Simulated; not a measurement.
# AgPt (R-3m) in the unnamed code: single point with HSE06

Aim: the single point of AgPt with HSE06.

Everything below comes from runs of the unnamed code. Logs are shortened: lines on timing, memory, paths and dates and some standing lists are left out, and cuts for length are marked.

### 1 The structure

Symmetry: R-3m, No. 166, trigonal system. The conventional cell has a = 2.795 Å, b = 2.795 Å, c = 14.239 Å, α = 90.00°, β = 90.00°, γ = 120.00°. Pt (site symmetry -3m) has 6 Pt at 2.80 Å and 6 Ag at 2.87 Å as nearest neighbours. Ag (site symmetry -3m) has 6 Ag at 2.80 Å and 6 Pt at 2.87 Å as nearest neighbours.

The cell comes from a database or a generator and needn't be the stable form of this composition.

### 2 Single point, HSE06, spin-orbit coupling, no magnetisation

input.yaml

```yaml
crystal:
  lattice:
    - [1.3976728764, 0.8069468114, 4.7464981863]
    - [-1.3976728764, 0.8069468114, 4.7464981863]
    - [0.0, -1.6138936228, 4.7464981863]
  atoms:
    - { symbol: Pt, position: [0.5, 0.5, 0.5] }
    - { symbol: Ag, position: [0.0, 0.0, 0.0] }
hamiltonian:
  xc: hse06
  pseudopotentials: { kind: paw_fr }
magnetization:
  noncollinear: true
  spin_orbit: true
kpoints:
  mp_grid: { grid: [5, 5, 5] }
scf:
  occupations: { method: fermi_dirac, width: 0.05 }
output:
  forces: true
  stress: true
  eigenvalues: true
  write_density: true
  write_potential: true
  elf: true
  volumetric_format: npy
```

Potentials or basis: unnamed-code PAW.

Run with:

```sh
$ dft run input.yaml --threads 2 --pin off --max-ram 5632MiB --backend cpu --events-out ev --progress --plain --runs-dir out
```

What it wrote:

```text
Warning: output.stress: scf.convergence.dr2_threshold = 1e-7 eV (the SCF's general default) is looser than the 2e-10 eV advised for a printed stress (1e-10 eV for each atom of the cell: 2). What an SCF threshold leaves in a stress goes as its square root, and in the free energy as the threshold itself, and one threshold admits the most on a small cell: of the crystals measured, under no hybrid functional and no lock of the moments, on runs that ended without the residual-converged pass, on stresses that held no estimate of that error, the worst erred by over 100 MPa in a component at 1e-7 eV an atom and by under 5 at 1e-10. Set scf.convergence.dr2_threshold to 2e-10 eV or tighter. The threshold is an SCF's pass mark: one that does not reach it within its budget of iterations ends unconverged, or closes short of it on a stop that the run arms, and scf.convergence.dr2_threshold's page says what that costs each kind of run
Warning: output.stress: scf.exx.energy_threshold = 1e-6 eV is looser than the 2e-8 eV advised for a stress under a hybrid functional (1e-8 eV for each atom of the cell: 2). Every SCF of the exchange loop can meet its threshold on dr2 while the loop round them stops early: no threshold on dr2 bounds what that leaves in the stress. Set scf.exx.energy_threshold to 2e-8 eV or tighter. The threshold is the loop's pass mark: a loop that does not reach it within its budget of cycles ends unconverged, and scf.exx.energy_threshold's page has the law
Warning: RAYON_NUM_THREADS=2 ignored (pool sized by the plan → 2); use --threads N
basis.fft_grid_basis auto: the FFT boxes are laid along the combinations [[1, -1, 0], [0, 1, 0], [0, -1, 1]] of the cell's own vectors, 2.795, 5.013 and 2.795 Å long. The dense box has 20×36×20 points. Along the cell's own vectors, as sized, it would have 36×36×36, 3.24 times as many. Of the 12 symmetry operations that the crystal satisfies within crystal.symmetry.tolerance (time reversal apart; of a slab, those that keep its plane) the dense box along the cell's own vectors carries 12, and the one as laid loses 8 of those. basis.fft_grid_basis: typed keeps the cell's own vectors: state it where this run's energies or levels are differenced outside the engine with another run's, or held beside a run that keeps those vectors. Those combinations have planes normal to reciprocal vector 3, as the cell's own vectors have. Each planar average written beside output.write_density, output.write_potential has a row for each plane of the box: 20. The volumetric files lie along those combinations, not along the cell's own vectors: a cube or XSF file states them, and fields.json those of NumPy files.
Engine: dft, aarch64-unknown-linux-gnu
Pseudopotentials: kind: paw_fr
Pseudopotential: Pt, paw_fr, valence charge 18, recommended cutoff 420 eV (normal), Pt.paw#standard-fr
Pseudopotential: Ag, paw_fr, valence charge 19, recommended cutoff 420 eV (normal), Ag.paw#standard-fr
Functional definition: HSE06
  parameter a = 0.25
  parameter omega = 0.11/bohr
  exchange = pbe_x - a*pbe_x_sr(omega) + a*exact_x_sr(omega)
  correlation = pbe_c
non-collinear run that drives no moment, with spin-orbit: no starting moment large enough to seed its density (crystal.atoms[].spin), no starting occupations that ask for one, no magnetisation constraint and no magnetic field, so the semilocal B_xc is pinned to zero
Crystal: 2 atoms, lattice volume = 32.120 Å³
Basis set: ecut = 420 eV, 645 PW (Γ), FFT grids on a1−a2, a2, −a2+a3, exchange–correlation on 40×72×40 points (8 copies of the dense FFT grid, shifted against one another)
Bands: 46, of which v1, the nominal top of the filled ones, is band 37 counted from 1 (36 counted from 0)
Symmetry: 12 space group operations + 12 with time reversal
Magnetic group: BNS 166.98 (UNI 1328), of the structure as read, at distance tolerance 3.2e-5 Å
k-points: 19 of 125
Projection manifold: j_resolved (fully-relativistic pseudo-atomic orbitals)
Non-local potential: Pt, projectors of the file, l = 0: 3, l = 1: 4, l = 2: 4, l = 3: 2
Non-local potential: Ag, projectors of the file, l = 0: 3, l = 1: 4, l = 2: 4, l = 3: 2
PAW form: soft (Blöchl's): semilocal exchange-correlation on the pseudo side does not see the compensation charge
PAW frozen core: Pt, regenerated for the run's functional, and the local potential with it (the file was generated under x = pbe(κ = 0.804, μ = 0.2195149727645171), c = pbe(β = 0.06672455060314922))
PAW frozen core: Ag, regenerated for the run's functional, and the local potential with it (the file was generated under x = pbe(κ = 0.804, μ = 0.2195149727645171), c = pbe(β = 0.06672455060314922))
PAW one-centre angular grid: Pt, 590 points (default); XC on 96 Gauss nodes
PAW one-centre angular grid: Ag, 590 points (default); XC on 96 Gauss nodes
Initial density: superposition of atomic densities (chi_scale 0.1, normalization cell, long waves kept (reshape's long-wave potential 0.01 eV rms))
Initial wavefunctions: pseudopotential atomic-orbital guess
Functional: x = pbe(κ = 0.804, μ = 0.2195149727645171), c = pbe(β = 0.06672455060314922), warm-up for x = pbe(κ = 0.804, μ = 0.2195149727645171) + 0.25 (exact − pbe) at short range (hse, ω = 0.20786987370883472 Å⁻¹), c = pbe(β = 0.06672455060314922); HSE06 as pw.x's `hse` composes it (authors' and Libxc's form: `xc: wpbeh`)
SCF iter   1: F=—  HF=-20152.123590 eV  |F-HF|=—  |Δ(HF+E_count)|=         —  Δρ=1.24e-1  dr2=8.00e0  dr2_m=0.00e0 (ungated)  ethr=1.00e-1  |M|=0.00e0 ∫|m|=0.00e0 μB  |m|>n=0.0e0 m-floor=0.0e0 τ_xc=0.0e0  β_m=0.30  ⟨swp⟩=4.7  Hψ=2750  notcnv=0
preconditioner: auto → Kerker (q_TF=auto, 2.793 Å⁻¹)  [metal: Δε(μ)=0.054 eV  Ē_g=11.116 eV  σ=0.050 eV  W_gap=0.25  n_scr=16 (ndim 8)  ℏωp=30.0 eV  f_vac=0.000  D(μ)=1.23/eV (n_scr^D=2)]
spin=Noncollinear: Kerker preconditioning applied to the charge; magnetization (m_x, m_y, m_z) channels mix plain (no charge-response kernel on spin).
SCF iter   2: F=—  HF=-20151.048424 eV  |F-HF|=—  |Δ(HF+E_count)|=    1.08e0  Δρ=7.52e-2  dr2=3.10e0  dr2_m=0.00e0 (ungated)  ethr=2.16e-2  |M|=0.00e0 ∫|m|=0.00e0 μB  |m|>n=0.0e0 m-floor=0.0e0 τ_xc=0.0e0  β_m=0.52  ⟨swp⟩=2.1  Hψ=1752  notcnv=0  defer=2
preconditioner: auto → none  [insulator: Δε(μ)=0.212 eV  Ē_g=10.962 eV  σ=0.050 eV  W_gap=0.59  n_scr=16 (ndim 8)  ℏωp=30.0 eV  f_vac=0.000  D(μ)=0.97/eV (n_scr^D=2)]
iter 3 solved again at ethr=6.84e-4 eV; its pass at ethr=8.37e-3 eV (dr2=2.53e-1 eV) is discarded
SCF iter   3: F=—  HF=-20150.481156 eV  |F-HF|=—  |Δ(HF+E_count)|=   5.67e-1  Δρ=2.49e-2  dr2=2.54e-1  dr2_m=0.00e0 (ungated)  ethr=6.84e-4  |M|=0.00e0 ∫|m|=0.00e0 μB  |m|>n=0.0e0 m-floor=0.0e0 τ_xc=0.0e0  β_m=0.50  ⟨swp⟩=2.2  Hψ=3866  notcnv=0
SCF iter   4: F=—  HF=-20150.454124 eV  |F-HF|=—  |Δ(HF+E_count)|=   2.70e-2  Δρ=5.61e-3  dr2=5.59e-3  dr2_m=0.00e0 (ungated)  ethr=6.84e-4  |M|=0.00e0 ∫|m|=0.00e0 μB  |m|>n=0.0e0 m-floor=0.0e0 τ_xc=0.0e0  β_m=0.55  ⟨swp⟩=3.4  Hψ=1914  notcnv=0  defer=4
SCF iter   5: F=—  HF=-20150.457766 eV  |F-HF|=—  |Δ(HF+E_count)|=   3.64e-3  Δρ=3.98e-3  dr2=5.98e-3  dr2_m=0.00e0 (ungated)  ethr=1.51e-5  |M|=0.00e0 ∫|m|=0.00e0 μB  |m|>n=0.0e0 m-floor=0.0e0 τ_xc=0.0e0  β_m=0.46  ⟨swp⟩=3.2  Hψ=2390  notcnv=0
[... 24 lines left out ...]
hybrid outer 1: dexx = +1.325e-2 eV, tail = 5.13e-5 eV
Projection manifold: j_resolved (fully-relativistic pseudo-atomic orbitals)
Exchange kernel: α = 0.2500, screened, ω = 0.2079 Å⁻¹, Wigner–Seitz truncation, v(0) = 1020.2262 eV·Å³, q-mesh 5×5×5, nearest image of the exchange supercell L = 13.98 Å, pair-density grid 16×32×16, without the augmentation charges, whose exchange is taken in its separable form by FFT convolution over the k-point mesh (the finest that the files' search goes to), smooth part of the exact exchange by density-matrix convolution
Frozen-core exchange: fock
SCF iter   1: F=—  HF=-20129.741419 eV  |F-HF|=—  |Δ(HF+E_count)|=         —  Δρ=9.19e-5  dr2=1.25e-6  dr2_m=0.00e0 (ungated)  ethr=6.93e-7  |M|=0.00e0 ∫|m|=0.00e0 μB  |m|>n=0.0e0 m-floor=0.0e0 τ_xc=0.0e0  β_m=0.30  ⟨swp⟩=3.9  Hψ=2008  notcnv=0
preconditioner: auto → none  [insulator: Δε(μ)=0.324 eV  Ē_g=12.611 eV  σ=0.050 eV  W_gap=0.54  n_scr=16 (ndim 8)  ℏωp=30.0 eV  f_vac=0.000  D(μ)=2.37/eV (n_scr^D=28)]
SCF iter   2: F=—  HF=-20129.741419 eV  |F-HF|=—  |Δ(HF+E_count)|=   1.77e-7  Δρ=3.93e-5  dr2=2.65e-7  dr2_m=0.00e0 (ungated)  ethr=2.90e-9  |M|=0.00e0 ∫|m|=0.00e0 μB  |m|>n=0.0e0 m-floor=0.0e0 τ_xc=0.0e0  β_m=0.60  ⟨swp⟩=3.0  Hψ=2136  notcnv=0
SCF iter   3: F=—  HF=-20129.741420 eV  |F-HF|=—  |Δ(HF+E_count)|=   8.88e-7  Δρ=3.31e-5  dr2=2.84e-7  dr2_m=0.00e0 (ungated)  ethr=2.72e-10  |M|=0.00e0 ∫|m|=0.00e0 μB  |m|>n=0.0e0 m-floor=0.0e0 τ_xc=0.0e0  β_m=0.60  ⟨swp⟩=4.1  Hψ=2494  notcnv=0
SCF iter   4: F=-20129.741420 eV  HF=-20129.741420 eV  |F-HF|=2.89e-9  |Δ(HF+E_count)|=   8.87e-8  Δρ=5.32e-6  dr2=1.06e-8  dr2_m=0.00e0 (ungated)  ethr=2.72e-10  |M|=0.00e0 ∫|m|=0.00e0 μB  |m|>n=0.0e0 m-floor=0.0e0 τ_xc=0.0e0  ⟨swp⟩=3.0  Hψ=2122  notcnv=0
SCF 3 converged in 4 iterations: F = -20129.741420 eV  dr2 = 1.06e-8
  Residual-converged pass: ⟨swp⟩=2.1  Hψ=1472  notcnv=0  max |occ|·‖R‖ = 2.4e-6 eV (tolerance 2.4e-6 eV)  dr2=1.06e-8  dr2_m=0.00e0 (ungated)  dr2_onsite=5.11e-10  max |Δocc| = 3.5e-12
hybrid outer 2: dexx = +1.164e-6 eV, tail = 4.91e-8 eV, Δε = 5.31e-3 eV (about 1.80e-4 eV left of the loop's levels)
hybrid SCF converged: 2 outer / 11 inner (+10 warm-up), last move |dexx| = 1.16e-6 eV, tail = 4.91e-8 eV
Magnetization: |M| = 0.0000 μB,  M = (+0.0000, +0.0000, +0.0000) μB
Absolute magnetization: 0.0000 μB (∫|m|)
  site 0: m = (+0.0000, +0.0000, +0.0000) μB, |m| = 0.0000 μB  (R = 1.15 Å)
  site 1: m = (+0.0000, +0.0000, +0.0000) μB, |m| = 0.0000 μB  (R = 1.15 Å)
Free energy (F): -20129.741420 eV
Frozen-core exchange: fock
Harris-Foulkes:  -20129.741420 eV  (|F-HF|=2.89e-9)
Internal energy: -20129.722570 eV  (E = F + TS)
E sigma→0 (E₀):  -20129.731995 eV
Entropy (-TS):   -0.018850 eV (-9.425 meV/atom)
Fermi energy:    19.627634 eV
--- Per-component energies (eV) ---
  E_band       = -461.137269
  E_kinetic    = 1166.327343
  E_local      = -3655.004847  (includes V_loc(G=0)·N_el)
  E_nonlocal   = 269.439031
  E_hartree    = 1544.757251
  E_xc         = -356.023953
  E_vxc        = -425.474835  (∫ρ·V_xc dr)
  E_exx        = -143.428247  (= α·E_x^exact, valence–valence)
  E_paw        = -13311.189989  (= ΣΔE_a)
  E_vpaw       = -619.079932  (= ΣTr[D̂ρ^β])
  E_aug_tail   = 0.000482  (compensation charges beyond the density's cutoff)
  E_ewald      = -5642.027574
  E_core_change = -2.572067  (= ΣΔE_core)
  E_smearing   = -0.018850  (= −TS)
  E_closure    = 0.000000  (closes the sum)
  Σ components = -20129.741420   (vs F -20129.741420, Δ=-3.64e-12)
--- Forces (eV/Å), atoms counted from 1 ---
  atom   1  Pt    -0.00000000    -0.00000000     0.00000000
  atom   2  Ag     0.00000000     0.00000000     0.00000000
  max |Σ_I F_I| component: 1.68e-28 eV/Å
--- Stress (GPa, compression-positive) ---
       -1.230283       0.000000       0.000000
        0.000000      -1.230283      -0.000000
        0.000000      -0.000000       2.768024
  P = ⅓ Tr σ = 0.1025 GPa (1.025 kbar)
--- Band table (eV; the first three rows and the last of 19) ---
  k-point 0: bands = ["-82.8404", "-82.8404", "-76.9471", "-76.9471", "-46.9774", "-46.9774", "-42.6344", "-42.6344", "-37.4607", "-37.4607", "-37.4183", "-37.4183", "-31.6115", "-31.6115", "-31.6103", "-31.6103", "9.9132", "9.9132", "12.0170", "12.0170", "13.6227", "13.6227", "14.0249", "14.0249", "14.2535", "14.2535", "14.4818", "14.4818", "14.9279", "14.9279", "15.7915", "15.7915", "16.7290", "16.7290", "17.9295", "17.9295", "18.7217", "18.7217", "19.1168", "19.1168", "24.9188", "24.9188", "35.5562", "35.5562", "36.2670", "36.2670"]
  k-point 1: bands = ["-82.8316", "-82.8316", "-76.9399", "-76.9399", "-47.0064", "-47.0064", "-42.6570", "-42.6570", "-37.4879", "-37.4879", "-37.4529", "-37.4529", "-31.7448", "-31.7448", "-31.6214", "-31.6214", "11.3205", "11.3205", "12.7669", "12.7669", "13.5886", "13.5886", "13.9574", "13.9574", "14.3980", "14.3980", "14.6634", "14.6634", "14.9834", "14.9834", "15.3695", "15.3695", "16.2474", "16.2474", "17.2752", "17.2752", "18.1017", "18.1017", "22.5227", "22.5227", "25.5390", "25.5390", "33.9844", "33.9844", "36.6925", "36.6925"]
  k-point 2: bands = ["-82.8175", "-82.8175", "-76.9281", "-76.9281", "-47.0539", "-47.0539", "-42.6943", "-42.6943", "-37.5750", "-37.5750", "-37.4642", "-37.4642", "-31.9575", "-31.9575", "-31.6375", "-31.6375", "12.4256", "12.4256", "12.7497", "12.7497", "13.1946", "13.1946", "14.1017", "14.1017", "14.3577", "14.3577", "14.9415", "14.9415", "15.6455", "15.6455", "15.9525", "15.9525", "17.3270", "17.3270", "18.7253", "18.7253", "19.7024", "19.7024", "24.8963", "24.8963", "26.1565", "26.1565", "29.7586", "29.7586", "30.9708", "30.9708"]
  k-point 18: bands = ["-82.8317", "-82.8317", "-76.9399", "-76.9399", "-47.0057", "-47.0057", "-42.6570", "-42.6570", "-37.4869", "-37.4869", "-37.4520", "-37.4520", "-31.7448", "-31.7448", "-31.6223", "-31.6223", "12.1824", "12.1824", "12.8903", "12.8903", "13.5435", "13.5435", "13.6465", "13.6465", "14.3236", "14.3236", "14.7072", "14.7072", "14.9775", "14.9775", "15.2103", "15.2103", "16.6107", "16.6107", "17.1312", "17.1312", "17.9707", "17.9707", "18.9343", "18.9343", "32.3320", "32.3320", "33.3856", "33.3856", "34.7302", "34.7302"]
```

Wall time 1.9 min (2 threads of Arm Neoverse V2, shared host); peak memory 1.4 GiB.

Results:

| Quantity | Value |
| --- | --- |
| Free energy | -20129.7414 eV |
| Pressure | 0.1 GPa |
| Band gap on the k mesh | none (metal or under the smearing width) |

Levels at points of the mesh, in eV from the Fermi level:
| k point | band 34 | band 35 | band 36 | band 37 | band 38 | band 39 |
| --- | --- | --- | --- | --- | --- | --- |
| (0.00, 0.00, 0.00) | -2.90 | -1.70 | -1.70 | -0.91 | -0.91 | -0.51 |

Caveat: the k mesh is coarse (spacing up to 0.53 Å⁻¹), so the values aren't converged, least of all with exact exchange; the PAW data sets come from PBE, with cores solved anew for the run's functional, which leaves a small shift of forces and pressure; the thresholds are loose for stress.
